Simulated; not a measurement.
# A strain series on Mg2Si (Fm-3m): epitaxial in the xy plane

Mg2Si (Fm-3m) from a database of computed structures, relaxed with r2SCAN in a plane-wave code, then strained (epitaxial in the xy plane; changes of length per length, axes as in the cell below) with the atoms relaxed again within the symmetry that is left. It is cubic, Fm-3m (No. 225); conventional cell a = 6.338 Å, 21.22 Å³ an atom. Around Mg lie 4 Si at 2.74 Å; around Si lie 8 Mg at 2.74 Å. (Simulation; spin polarisation is off.)

```
Mg Si
1.0
     0.00000    3.16897    3.16897
     3.16897    0.00000    3.16897
     3.16897    3.16897    0.00000
Mg Si
2 1
Cartesian
  1.5845 1.5845 1.5845
  4.7535 4.7535 4.7535
  0.0000 0.0000 0.0000
```

Gaps are the least over each mesh (r2SCAN 8×8×8, HSE06 6×6×6 when unstrained) and the special points, which keep their unstrained names; stress is the change from the unstrained cell, compression positive.

```
strain (%)  free normal strain (%)  gap, r2SCAN (eV)  gap, HSE06 (eV)    edges, HSE06  in-plane stress, r2SCAN (GPa)  energy rise, r2SCAN (meV/atom)
     -3.87                   +1.55             0.195            0.315  Γ–K (0.12) → X                          +6.32                            30.5
       0.0                    0.00             0.445            0.562           Γ → X                           0.00                             0.0
     +0.78                   -0.32             0.392            0.510           Γ → X                          -1.08                             1.1
```

Question: Estimate the row for a strain of -3.71 %.

Answer:
```
strain (%)  free normal strain (%)  gap, r2SCAN (eV)  gap, HSE06 (eV)    edges, HSE06  in-plane stress, r2SCAN (GPa)  energy rise, r2SCAN (meV/atom)
     -3.71                   +1.48             0.206            0.326  Γ–K (0.12) → X                          +6.03                            28.0
```

Between zero and the nearest strains the slope of the HSE06 gap against strain is +0.064 eV per percent for negative and -0.067 for positive strain; it falls either way, as happens when edge states split or other valleys take over.

Where an edge lies off the special points, it is a point of the mesh or the k point where a search put PBE's edge or least direct gap, reused for the other functionals, whose own edges may lie a little apart.

The meshes of the hybrids are coarse, so their gaps aren't converged to the digits shown.

Wall time of the runs with 3 atoms in the input: r2SCAN single point (4 runs), 1.9 to 3.2 s each; HSE06 single point (4 runs), 24 to 39 s each. They ran on 4 threads of Arm Neoverse V1 or Arm Neoverse V2. Launch command: `dft run input.yaml --threads 4 --pin off --max-ram 5529MiB --backend cpu --events-out ev --progress --plain --runs-dir out`. The times give a sense of scale, and aren't a controlled comparison. The hosts were shared with other jobs. The program was a development build.
